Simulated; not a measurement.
## SiC polymorphs, one row open

Computed with DFT PBE, scalar-relativistic, plane waves, PAW. All cells share a 420 eV cutoff and Γ-centred k meshes spaced at most about 0.3 Å⁻¹ (2π included). No spin polarisation.

These are static total energies at zero pressure. Rows are sorted by volume; energies count from the lowest form computed. Coordination counts C atoms around Si (those within 1.25 times the shortest such distance or 1.15 times the sum of covalent radii). Angle strain is the mean square deviation of the bond angles at all atoms from the tetrahedral 109.47°. Of 34 forms computed, the table holds the 12 lowest three-dimensional ones with coordination Si 4, no like-atom bonds and ΔE under 0.9 eV/atom among the 24 lowest.

| row | form | source | atoms | coordination | V (Å³/atom) | angle strain (deg²) | gap on mesh (eV) | ΔE (meV/atom) |
| --- | --- | --- | --- | --- | --- | --- | --- | --- |
| 1 | P6_222 | invented | 6 | Si 4 | 9.7 | 283 | 0.87 | 566 |
| 2 | I-43d | invented | 12 | Si 4 | 10.3 | 231 | 0.63 | 496 |
| 3 | P3_221 | invented | 6 | Si 4 | 10.4 | 139 | 1.21 | 366 |
| 4 | P4_12_12 | invented | 8 | Si 4 | 10.4 | 294 | 0.49 | 563 |
| 5 | P6_3mc | Materials Project | 8 | Si 4 | 10.5 | 0 | 2.22 | 0 |
| 6 | P6_3mc | COD | 12 | Si 4 | 10.5 | 0 | 2.03 | 0 |
| 7 | wurtzite type, P6_3mc | COD | 4 | Si 4 | 10.5 | 0 | 2.31 | ? |
| 8 | zinc blende type, F-43m | COD | 2 | Si 4 | 10.5 | 0 | 1.37 | 1 |
| 9 | P4_2/mnm | invented | 8 | Si 4 | 11.0 | 76 | 2.21 | 80 |
| 10 | Pmmn | invented | 12 | Si 4 | 11.4 | 203 | 2.06 | 201 |
| 11 | Pnma | invented | 8 | Si 4 | 12.0 | 184 | 2.54 | 187 |
| 12 | Pm-3n | invented | 12 | Si 4 | 12.8 | 200 | 1.90 | 224 |

The cell of row 7:

```cif
data_structure
_symmetry_space_group_name_H-M 'P 1'
_symmetry_Int_Tables_number 1
_cell_length_a 3.0918
_cell_length_b 3.0918
_cell_length_c 5.0740
_cell_angle_alpha 90.000
_cell_angle_beta 90.000
_cell_angle_gamma 120.000
_cell_volume 42.00
loop_
_atom_site_label
_atom_site_type_symbol
_atom_site_fract_x
_atom_site_fract_y
_atom_site_fract_z
_atom_site_occupancy
Si1 Si 0.33333 0.66667 0.00456 1
Si2 Si 0.66667 0.33333 0.50456 1
C1 C 0.33333 0.66667 0.38044 1
C2 C 0.66667 0.33333 0.88044 1
```

Task: Fit a straight line of ΔE against angle strain through the other rows with coordination Si 4 (rows 1, 2, 3, 4, 5, 6, 8, 9, 10, 11 and 12) and estimate the missing value.

Result: Over the 11 rows the mean angle strain is 146.36 deg² and the mean energy is 244.0 meV/atom. The sums of products of deviations are S_xx = 124400 and S_xy = 224400, so the slope is 224400/124400 = 1.804 (r = 0.90, rms misfit 90 meV/atom). At 0 deg² the line gives 244.0 + (1.804) × (0 − 146.36) = -20 meV/atom. The computed value is 4 meV/atom, so the line is off by -24 meV/atom, no more than the largest miss among the fitted rows (145 meV/atom). Series like this were kept mostly where the rows, the open one included, follow a line; many others don't. A term quadratic in the angles, as in Keating's model, is the usual reason for such a line; stretched bonds and ring sizes add to it.

The Crystallography Open Database (COD) lists a cell that the form in P6_3mc (No. 186) matches; that form lies 0 meV/atom higher at this level, which the functional's error, temperature or pressure may reverse in nature.

Kohn–Sham gaps at this level usually fall short of measured ones. Cells relaxed within their symmetry can be saddle points. Some types were kept out of the candidates beforehand, so the set may lack a known form.
